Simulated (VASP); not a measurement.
# Oxides: spin-polarised run without U

LDA, VASP 6.6.1. Form of DFT+U: none; Moments started: antiparallel; ENCUT (eV): 520. Cutoff, mesh and other numerical settings are chosen for each system.

| System | Space group | Largest site moment (muB) |
|---|---|---|
| CrO₂ | R-3m | 1.89 |
| MnO | Pmmn | 4.21 |
| MnO₂ | P4_2/mnm | 2.37 |
| MnO₂ | P6_3/mmc | 2.80 |
| FeO | C2/m | 3.32 |
| FeO | P4_2/mmc | 3.22 |
| FeO | R-3m | 3.37 |
| CoO | P2/c | 2.30 |
| CoO | R3m | 2.03 |
| SrVO₃ | Pm-3m | 0.00 |

Limits: The cell is the same for all forms and was relaxed for none; one set of starting moments was run for each, so another magnetic state may lie lower; functionals without U often close or narrow the gaps of magnetic transition-metal compounds; not each row is the stable structure of its compound or element.

## Input for FeO (R-3m)

INCAR:
```
ALGO = Normal
AMIX = 0.2
AMIX_MAG = 0.8
BMIX = 1E-4
BMIX_MAG = 1E-4
EDIFF = 1E-6
ENCUT = 520
GGA = CA
ISIF = 2
ISMEAR = 0
ISPIN = 2
LASPH = T
LCHARG = F
LMAXMIX = 4
LORBIT = 11
LREAL = F
LWAVE = F
MAGMOM = 4 -4 0 0
NELM = 200
PREC = Accurate
SIGMA = 0.05
VOSKOWN = 1
```

KPOINTS:
```
k-points
0
Gamma
  9 9 5
```

POSCAR:
```
FeO
1.0
    3.0376418046      0.0000000000      0.0000000000
   -1.5188209023     -0.8768916568     -2.5195772846
    0.0000000000      5.2613499408      0.0000000000
Fe O
2 2
Direct
    0.0000000000      0.0000000000      0.0000000000
    0.5000000000      0.0000000000      0.5000000000
    0.2500000000      0.5000000000      0.7500000000
    0.7500000000      0.5000000000      0.2500000000
```

Commands:
```
cat potpaw_LDA.64/Fe/POTCAR potpaw_LDA.64/O/POTCAR > POTCAR
mpirun -np 4 vasp_std > vasp.out
```

Time and hardware: 10 timed runs behind this (inputs of 4 to 10 atoms) took 20 s to 2.1 min of wall time each (median 40 s), on 4 to 8 MPI ranks of various AMD EPYC and Intel Xeon processors. The hosts were shared with other jobs, which can slow a run.
